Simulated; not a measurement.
The system is SnSe2.

```
Sn Se
1.0
     3.81100    0.00000    0.00000
    -1.90550    3.30042    0.00000
     0.00000    0.00000    6.13600
Sn Se
1 2
Direct
  0.00000 0.00000 0.00000
  0.66667 0.33333 0.75100
  0.33333 0.66667 0.24900
```

| Item | Value |
| --- | --- |
| Program | unnamed code |
| Task | relaxation of cell and atoms |
| Functional | revPBE |
| Potentials or basis | built-in PAW |
| Cutoff | 420 eV (not typed: the program's choice for these potentials) |
| k mesh | 8 × 8 × 5 |
| Occupations | fermi-dirac, width 0.05 eV |
| Spin | no spin polarisation |

At the start: volume 25.73 Å³/atom.

Problem. How do energy, volume and symmetry change on relaxing?

Solution. It ends after 21 steps and the volume is 39.17 Å³/atom (+52.3 %); space group P-3m1 (No. 164, to 0.05 Å).

Step by step:
```
step  energy change (eV)  largest force (eV/Å)  volume (Å³)
   1              0.0000                0.8173        77.18
   2             -0.0279                1.0230        86.38
   3             -0.1563                0.0928        91.83
   4             -0.1946                0.0558        90.09
   5             -0.2100                0.0459        91.12
   6             -0.2164                0.0297        93.47
   7             -0.2186                0.0008        95.81
   8             -0.2305                0.0032        95.81
   9             -0.2358                0.0132        98.08
  10             -0.2421                0.0264       102.12
  11             -0.2445                0.0725       105.90
  12             -0.2454                0.0007       107.14
  13             -0.2454                0.0089       108.61
  14             -0.2454                0.0002       108.45
  15             -0.2490                0.0020       108.45
  16             -0.2496                0.0036       110.38
  17             -0.2499                0.0257       114.28
  18             -0.2500                0.0015       114.60
  19             -0.2498                0.0058       116.94
  20             -0.2497                0.0018       117.52
  21             -0.2513                0.0008       117.52
```

Final structure:
```yaml
crystal:
  lattice:
    - [3.90239, 0.00000, 0.00000]
    - [-1.95120, 3.37957, 0.00000]
    - [0.00000, 0.00000, 8.91109]
  atoms:
    - { symbol: Sn, position: [0.00000, 0.00000, 0.00000] }
    - { symbol: Se, position: [0.66667, 0.33333, 0.82092] }
    - { symbol: Se, position: [0.33333, 0.66667, 0.17908] }
```

Caveat: the volume moved by over 15 %; the plane-wave basis is chosen anew once the cell has moved, so the energies of steps on either side of that aren't comparable; this functional lacks dispersion, which binds the layers, so the pressure and a relaxed spacing across them are unreliable, and here the layers came unbound; the volume moved by +52 % from the deposited cell, more than functionals usually miss; the PAW data sets come from PBE, with cores solved anew for the run's functional, which leaves a small shift of forces and pressure.

The revPBE cell relaxation behind this (3 atoms in its input) needed 3.6 min (wall time) on 2 threads of Intel Xeon at 2.5 GHz (Skylake/Cascade Lake), with a peak memory of 0.48 GiB. Launch command: `dft run input.yaml --threads 2 --pin off --max-ram 5632MiB --backend cpu --events-out ev --progress --plain --runs-dir out`. The host was shared, so the time is rough. The program was a development build.
